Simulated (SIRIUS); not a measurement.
# GeS (Cmcm) in SIRIUS: notebook, part 2 of 4

SIRIUS 7.12.0.

## 3. Equation of state, PBEsol, 19.82 Å³/atom (volume scaled by 0.96)

sirius.json

```json
{
  "control": {
    "processing_unit": "cpu",
    "std_evp_solver_name": "lapack",
    "gen_evp_solver_name": "lapack",
    "verbosity": 2,
    "print_forces": false,
    "ortho_rf": true,
    "use_second_variation": true,
    "rmt_max": 3.0,
    "num_bands_to_print": 24,
    "save_wf": true
  },
  "parameters": {
    "electronic_structure_method": "full_potential_lapwlo",
    "xc_functionals": ["XC_GGA_X_PBE_SOL", "XC_GGA_C_PBE_SOL"],
    "core_relativity": "dirac",
    "valence_relativity": "iora",
    "num_fv_states": 45,
    "smearing": "fermi_dirac",
    "smearing_width": 0.0018374661,
    "pw_cutoff": 20,
    "gk_cutoff": 3.85,
    "lmax_apw": 10,
    "lmax_rho": 8,
    "lmax_pot": 8,
    "num_mag_dims": 0,
    "auto_rmt": 0,
    "ngridk": [7, 7, 7],
    "shiftk": [0, 0, 0],
    "num_dft_iter": 80,
    "energy_tol": 1e-07,
    "density_tol": 1e-05,
    "use_symmetry": true
  },
  "settings": {"tol_ne": 1e-10},
  "iterative_solver": {"type": "exact"},
  "mixer": {"type": "anderson", "beta": 0.5, "max_history": 8},
  "unit_cell": {
    "lattice_vectors": [[3.6055577746, -10.3070811908, 0.0], [3.6055577746, 10.3070811908, 0.0], [0.0, 0.0, 7.1990222049]],
    "atom_types": ["Ge", "S"],
    "atom_files": {"Ge": "Ge.json", "S": "S.json"},
    "atoms": {
      "Ge": [[0.13830015, 0.86169985, 0.25], [0.86169985, 0.13830015, 0.75]],
      "S": [[0.35090328, 0.64909672, 0.25], [0.64909672, 0.35090328, 0.75]]
    }
  }
}
```

Ge.json

```json
{
  "name": "germanium",
  "symbol": "Ge",
  "number": 32,
  "mass": 72.64,
  "rmin": 1e-06,
  "rmt": 2.18,
  "nrmt": 800,
  "rinf": 16.93,
  "core": "1s2s2p",
  "valence": [
    {"basis": [{"enu": 0.01, "dme": 0, "n": 0, "auto": 0}, {"enu": 0.01, "dme": 1, "n": 0, "auto": 0}]},
    {"l": 0, "n": 1, "basis": [{"enu": 0.0153, "dme": 0, "n": 0, "auto": 0}]},
    {"l": 1, "n": 2, "basis": [{"enu": 0.11, "dme": 0, "n": 0, "auto": 0}]},
    {"l": 2, "n": 3, "basis": [{"enu": 0.11, "dme": 0, "n": 0, "auto": 0}]},
    {"l": 3, "n": 4, "basis": [{"enu": 0.11, "dme": 0, "n": 0, "auto": 0}]}
  ],
  "lo": [
    {
      "l": 0,
      "basis": [{"enu": 0.0153, "dme": 0, "n": 0, "auto": 0}, {"enu": 0.0153, "dme": 1, "n": 0, "auto": 0}]
    },
    {
      "l": 0,
      "basis": [{"enu": 0.0153, "dme": 1, "n": 0, "auto": 0}, {"enu": 0.0153, "dme": 2, "n": 0, "auto": 0}]
    },
    {
      "l": 0,
      "basis": [{"enu": -5.8905, "dme": 0, "n": 3, "auto": 1}, {"enu": -5.8905, "dme": 1, "n": 3, "auto": 1}]
    },
    {
      "l": 0,
      "basis": [{"enu": 0.0153, "dme": 0, "n": 0, "auto": 0}, {"enu": 2.5403, "dme": 0, "n": 0, "auto": 0}]
    },
    {"l": 1, "basis": [{"enu": 0.11, "dme": 0, "n": 0, "auto": 0}, {"enu": 0.11, "dme": 1, "n": 0, "auto": 0}]},
    {
      "l": 1,
      "basis": [{"enu": -3.9766, "dme": 0, "n": 3, "auto": 1}, {"enu": -3.9766, "dme": 1, "n": 3, "auto": 1}]
    },
    {
      "l": 1,
      "basis": [{"enu": -3.9766, "dme": 1, "n": 3, "auto": 1}, {"enu": 0.11, "dme": 0, "n": 0, "auto": 0}]
    },
    {"l": 1, "basis": [{"enu": 0.11, "dme": 0, "n": 0, "auto": 0}, {"enu": 3.9817, "dme": 0, "n": 0, "auto": 0}]},
    {"l": 2, "basis": [{"enu": 0.11, "dme": 0, "n": 0, "auto": 0}, {"enu": 0.11, "dme": 1, "n": 0, "auto": 0}]},
    {
      "l": 2,
      "basis": [{"enu": -0.8292, "dme": 0, "n": 3, "auto": 1}, {"enu": -0.8292, "dme": 1, "n": 3, "auto": 1}]
    },
    {
      "l": 2,
      "basis": [{"enu": -0.8292, "dme": 1, "n": 3, "auto": 1}, {"enu": 0.11, "dme": 0, "n": 0, "auto": 0}]
    },
    {"l": 2, "basis": [{"enu": 0.11, "dme": 0, "n": 0, "auto": 0}, {"enu": 4.4867, "dme": 0, "n": 0, "auto": 0}]},
    {"l": 3, "basis": [{"enu": 0.11, "dme": 0, "n": 0, "auto": 0}, {"enu": 0.11, "dme": 1, "n": 0, "auto": 0}]},
    {"l": 3, "basis": [{"enu": 0.11, "dme": 0, "n": 0, "auto": 0}, {"enu": 3.7713, "dme": 0, "n": 0, "auto": 0}]}
  ],
  "free_atom": [... radial grid and density of the free atom, the start of the SCF ...]
}
```

S.json

```json
{
  "name": "sulphur",
  "symbol": "S",
  "number": 16,
  "mass": 32.065,
  "rmin": 1e-06,
  "rmt": 2.09,
  "nrmt": 800,
  "rinf": 13.52,
  "core": "1s",
  "valence": [
    {"basis": [{"enu": 0.01, "dme": 0, "n": 0, "auto": 0}, {"enu": 0.01, "dme": 1, "n": 0, "auto": 0}]},
    {"l": 0, "n": 1, "basis": [{"enu": -0.0266, "dme": 0, "n": 0, "auto": 0}]},
    {"l": 1, "n": 2, "basis": [{"enu": 0.11, "dme": 0, "n": 0, "auto": 0}]},
    {"l": 2, "n": 3, "basis": [{"enu": 0.11, "dme": 0, "n": 0, "auto": 0}]},
    {"l": 3, "n": 4, "basis": [{"enu": 0.11, "dme": 0, "n": 0, "auto": 0}]}
  ],
  "lo": [
    {
      "l": 0,
      "basis": [{"enu": -0.0266, "dme": 0, "n": 0, "auto": 0}, {"enu": -0.0266, "dme": 1, "n": 0, "auto": 0}]
    },
    {
      "l": 0,
      "basis": [{"enu": -0.0266, "dme": 1, "n": 0, "auto": 0}, {"enu": -0.0266, "dme": 2, "n": 0, "auto": 0}]
    },
    {
      "l": 0,
      "basis": [{"enu": -7.3663, "dme": 0, "n": 2, "auto": 1}, {"enu": -7.3663, "dme": 1, "n": 2, "auto": 1}]
    },
    {
      "l": 0,
      "basis": [{"enu": -0.0266, "dme": 0, "n": 0, "auto": 0}, {"enu": 2.7206, "dme": 0, "n": 0, "auto": 0}]
    },
    {"l": 1, "basis": [{"enu": 0.11, "dme": 0, "n": 0, "auto": 0}, {"enu": 0.11, "dme": 1, "n": 0, "auto": 0}]},
    {
      "l": 1,
      "basis": [{"enu": -5.3782, "dme": 0, "n": 2, "auto": 1}, {"enu": -5.3782, "dme": 1, "n": 2, "auto": 1}]
    },
    {
      "l": 1,
      "basis": [{"enu": -5.3782, "dme": 1, "n": 2, "auto": 1}, {"enu": 0.11, "dme": 0, "n": 0, "auto": 0}]
    },
    {"l": 1, "basis": [{"enu": 0.11, "dme": 0, "n": 0, "auto": 0}, {"enu": 4.3224, "dme": 0, "n": 0, "auto": 0}]},
    {"l": 2, "basis": [{"enu": 0.11, "dme": 0, "n": 0, "auto": 0}, {"enu": 0.11, "dme": 1, "n": 0, "auto": 0}]},
    {"l": 2, "basis": [{"enu": 0.11, "dme": 1, "n": 0, "auto": 0}, {"enu": 0.11, "dme": 2, "n": 0, "auto": 0}]},
    {"l": 2, "basis": [{"enu": 0.11, "dme": 0, "n": 0, "auto": 0}, {"enu": 3.6813, "dme": 0, "n": 0, "auto": 0}]},
    {"l": 3, "basis": [{"enu": 0.11, "dme": 0, "n": 0, "auto": 0}, {"enu": 0.11, "dme": 1, "n": 0, "auto": 0}]}
  ],
  "free_atom": [... radial grid and density of the free atom, the start of the SCF ...]
}
```

sirius_start.json

```json
{
  "control": {
    "processing_unit": "cpu",
    "std_evp_solver_name": "lapack",
    "gen_evp_solver_name": "lapack",
    "verbosity": 1,
    "print_forces": false,
    "ortho_rf": true,
    "use_second_variation": true,
    "rmt_max": 3.0,
    "num_bands_to_print": 24,
    "save_wf": false
  },
  "parameters": {
    "electronic_structure_method": "full_potential_lapwlo",
    "xc_functionals": ["XC_LDA_X", "XC_LDA_C_PW"],
    "core_relativity": "dirac",
    "valence_relativity": "iora",
    "num_fv_states": 45,
    "smearing": "fermi_dirac",
    "smearing_width": 0.0055123983,
    "pw_cutoff": 20,
    "gk_cutoff": 3.08,
    "lmax_apw": 10,
    "lmax_rho": 8,
    "lmax_pot": 8,
    "num_mag_dims": 0,
    "auto_rmt": 0,
    "ngridk": [3, 3, 3],
    "shiftk": [0, 0, 0],
    "num_dft_iter": 30,
    "energy_tol": 0.01,
    "density_tol": 0.05,
    "use_symmetry": true
  },
  "settings": {"tol_ne": 1e-10},
  "iterative_solver": {"type": "exact"},
  "mixer": {"type": "anderson", "beta": 0.5, "max_history": 8},
  "unit_cell": {
    "lattice_vectors": [[3.6055577746, -10.3070811908, 0.0], [3.6055577746, 10.3070811908, 0.0], [0.0, 0.0, 7.1990222049]],
    "atom_types": ["Ge", "S"],
    "atom_files": {"Ge": "Ge.json", "S": "S.json"},
    "atoms": {
      "Ge": [[0.13830015, 0.86169985, 0.25], [0.86169985, 0.13830015, 0.75]],
      "S": [[0.35090328, 0.64909672, 0.25], [0.64909672, 0.35090328, 0.75]]
    }
  }
}
```

Potentials or basis: all-electron FP-LAPW, apw+lo standard.

Launch:

```sh
> OMP_NUM_THREADS=2 sirius.scf --input=sirius_start.json --output=start.json
> OMP_NUM_THREADS=2 sirius.scf --input=sirius.json --output=output.json --task=1
```

Run time: 4.4 min. Hardware: 2 threads of Arm Neoverse V1, shared host; peak memory 1 GiB.

The run converged. Its results:

* Free energy: -135847.1164 eV
* Band gap on the k mesh: 0.57 eV, indirect (least direct gap 1.25 eV)
* All electrons inside the program's atomic spheres: Ge 29.85; S 14.17 (radii Ge 2.18, S 2.09 bohr)

Caveat: an odd mesh through Γ misses points on the zone boundary, where band edges often lie.

## 4. Equation of state, PBEsol, 20.24 Å³/atom (volume scaled by 0.98)

sirius.json: that of step 3 with these lines changed.

```diff
@@ -39,3 +39,3 @@
   "unit_cell": {
-    "lattice_vectors": [[3.6055577746, -10.3070811908, 0.0], [3.6055577746, 10.3070811908, 0.0], [0.0, 0.0, 7.1990222049]],
+    "lattice_vectors": [[3.6304244762, -10.3781667558, 0.0], [3.6304244762, 10.3781667558, 0.0], [0.0, 0.0, 7.2486722029]],
     "atom_types": ["Ge", "S"],
```

Ge.json

```json
{
  "name": "germanium",
  "symbol": "Ge",
  "number": 32,
  "mass": 72.64,
  "rmin": 1e-06,
  "rmt": 2.18,
  "nrmt": 800,
  "rinf": 16.93,
  "core": "1s2s2p",
  "valence": [
    {"basis": [{"enu": 0.0, "dme": 0, "n": 0, "auto": 0}, {"enu": 0.0, "dme": 1, "n": 0, "auto": 0}]},
    {"l": 0, "n": 1, "basis": [{"enu": 0.0053, "dme": 0, "n": 0, "auto": 0}]},
    {"l": 1, "n": 2, "basis": [{"enu": 0.1, "dme": 0, "n": 0, "auto": 0}]},
    {"l": 2, "n": 3, "basis": [{"enu": 0.1, "dme": 0, "n": 0, "auto": 0}]},
    {"l": 3, "n": 4, "basis": [{"enu": 0.1, "dme": 0, "n": 0, "auto": 0}]}
  ],
  "lo": [
    {
      "l": 0,
      "basis": [{"enu": 0.0053, "dme": 0, "n": 0, "auto": 0}, {"enu": 0.0053, "dme": 1, "n": 0, "auto": 0}]
    },
    {
      "l": 0,
      "basis": [{"enu": 0.0053, "dme": 1, "n": 0, "auto": 0}, {"enu": 0.0053, "dme": 2, "n": 0, "auto": 0}]
    },
    {
      "l": 0,
      "basis": [{"enu": -5.9005, "dme": 0, "n": 3, "auto": 1}, {"enu": -5.9005, "dme": 1, "n": 3, "auto": 1}]
    },
    {
      "l": 0,
      "basis": [{"enu": 0.0053, "dme": 0, "n": 0, "auto": 0}, {"enu": 2.5303, "dme": 0, "n": 0, "auto": 0}]
    },
    {"l": 1, "basis": [{"enu": 0.1, "dme": 0, "n": 0, "auto": 0}, {"enu": 0.1, "dme": 1, "n": 0, "auto": 0}]},
    {
      "l": 1,
      "basis": [{"enu": -3.9866, "dme": 0, "n": 3, "auto": 1}, {"enu": -3.9866, "dme": 1, "n": 3, "auto": 1}]
    },
    {"l": 1, "basis": [{"enu": -3.9866, "dme": 1, "n": 3, "auto": 1}, {"enu": 0.1, "dme": 0, "n": 0, "auto": 0}]},
    {"l": 1, "basis": [{"enu": 0.1, "dme": 0, "n": 0, "auto": 0}, {"enu": 3.9717, "dme": 0, "n": 0, "auto": 0}]},
    {"l": 2, "basis": [{"enu": 0.1, "dme": 0, "n": 0, "auto": 0}, {"enu": 0.1, "dme": 1, "n": 0, "auto": 0}]},
    {
      "l": 2,
      "basis": [{"enu": -0.8392, "dme": 0, "n": 3, "auto": 1}, {"enu": -0.8392, "dme": 1, "n": 3, "auto": 1}]
    },
    {"l": 2, "basis": [{"enu": -0.8392, "dme": 1, "n": 3, "auto": 1}, {"enu": 0.1, "dme": 0, "n": 0, "auto": 0}]},
    {"l": 2, "basis": [{"enu": 0.1, "dme": 0, "n": 0, "auto": 0}, {"enu": 4.4767, "dme": 0, "n": 0, "auto": 0}]},
    {"l": 3, "basis": [{"enu": 0.1, "dme": 0, "n": 0, "auto": 0}, {"enu": 0.1, "dme": 1, "n": 0, "auto": 0}]},
    {"l": 3, "basis": [{"enu": 0.1, "dme": 0, "n": 0, "auto": 0}, {"enu": 3.7613, "dme": 0, "n": 0, "auto": 0}]}
  ],
  "free_atom": [... radial grid and density of the free atom, the start of the SCF ...]
}
```

S.json

```json
{
  "name": "sulphur",
  "symbol": "S",
  "number": 16,
  "mass": 32.065,
  "rmin": 1e-06,
  "rmt": 2.09,
  "nrmt": 800,
  "rinf": 13.52,
  "core": "1s",
  "valence": [
    {"basis": [{"enu": 0.0, "dme": 0, "n": 0, "auto": 0}, {"enu": 0.0, "dme": 1, "n": 0, "auto": 0}]},
    {"l": 0, "n": 1, "basis": [{"enu": -0.0366, "dme": 0, "n": 0, "auto": 0}]},
    {"l": 1, "n": 2, "basis": [{"enu": 0.1, "dme": 0, "n": 0, "auto": 0}]},
    {"l": 2, "n": 3, "basis": [{"enu": 0.1, "dme": 0, "n": 0, "auto": 0}]},
    {"l": 3, "n": 4, "basis": [{"enu": 0.1, "dme": 0, "n": 0, "auto": 0}]}
  ],
  "lo": [
    {
      "l": 0,
      "basis": [{"enu": -0.0366, "dme": 0, "n": 0, "auto": 0}, {"enu": -0.0366, "dme": 1, "n": 0, "auto": 0}]
    },
    {
      "l": 0,
      "basis": [{"enu": -0.0366, "dme": 1, "n": 0, "auto": 0}, {"enu": -0.0366, "dme": 2, "n": 0, "auto": 0}]
    },
    {
      "l": 0,
      "basis": [{"enu": -7.3763, "dme": 0, "n": 2, "auto": 1}, {"enu": -7.3763, "dme": 1, "n": 2, "auto": 1}]
    },
    {
      "l": 0,
      "basis": [{"enu": -0.0366, "dme": 0, "n": 0, "auto": 0}, {"enu": 2.7106, "dme": 0, "n": 0, "auto": 0}]
    },
    {"l": 1, "basis": [{"enu": 0.1, "dme": 0, "n": 0, "auto": 0}, {"enu": 0.1, "dme": 1, "n": 0, "auto": 0}]},
    {
      "l": 1,
      "basis": [{"enu": -5.3882, "dme": 0, "n": 2, "auto": 1}, {"enu": -5.3882, "dme": 1, "n": 2, "auto": 1}]
    },
    {"l": 1, "basis": [{"enu": -5.3882, "dme": 1, "n": 2, "auto": 1}, {"enu": 0.1, "dme": 0, "n": 0, "auto": 0}]},
    {"l": 1, "basis": [{"enu": 0.1, "dme": 0, "n": 0, "auto": 0}, {"enu": 4.3124, "dme": 0, "n": 0, "auto": 0}]},
    {"l": 2, "basis": [{"enu": 0.1, "dme": 0, "n": 0, "auto": 0}, {"enu": 0.1, "dme": 1, "n": 0, "auto": 0}]},
    {"l": 2, "basis": [{"enu": 0.1, "dme": 1, "n": 0, "auto": 0}, {"enu": 0.1, "dme": 2, "n": 0, "auto": 0}]},
    {"l": 2, "basis": [{"enu": 0.1, "dme": 0, "n": 0, "auto": 0}, {"enu": 3.6713, "dme": 0, "n": 0, "auto": 0}]},
    {"l": 3, "basis": [{"enu": 0.1, "dme": 0, "n": 0, "auto": 0}, {"enu": 0.1, "dme": 1, "n": 0, "auto": 0}]}
  ],
  "free_atom": [... radial grid and density of the free atom, the start of the SCF ...]
}
```

sirius_start.json: that of step 3 with these lines changed.

```diff
@@ -39,3 +39,3 @@
   "unit_cell": {
-    "lattice_vectors": [[3.6055577746, -10.3070811908, 0.0], [3.6055577746, 10.3070811908, 0.0], [0.0, 0.0, 7.1990222049]],
+    "lattice_vectors": [[3.6304244762, -10.3781667558, 0.0], [3.6304244762, 10.3781667558, 0.0], [0.0, 0.0, 7.2486722029]],
     "atom_types": ["Ge", "S"],
```

Launch:

```sh
> OMP_NUM_THREADS=2 sirius.scf --input=sirius_start.json --output=start.json
> OMP_NUM_THREADS=2 sirius.scf --input=sirius.json --output=output.json --task=1
```

It took 4.5 min on 2 threads of Arm Neoverse V1, shared host; peak memory 1 GiB.

The run converged. Its results:

| Quantity | Value |
| --- | --- |
| Free energy | -135847.1179 eV |
| Band gap on the k mesh | 0.65 eV, indirect (least direct gap 1.28 eV) |
| All electrons inside the program's atomic spheres | Ge 29.84; S 14.16 (radii Ge 2.18, S 2.09 bohr) |

Caveat: an odd mesh through Γ misses points on the zone boundary, where band edges often lie.

(Continued in part 3 of 4.)
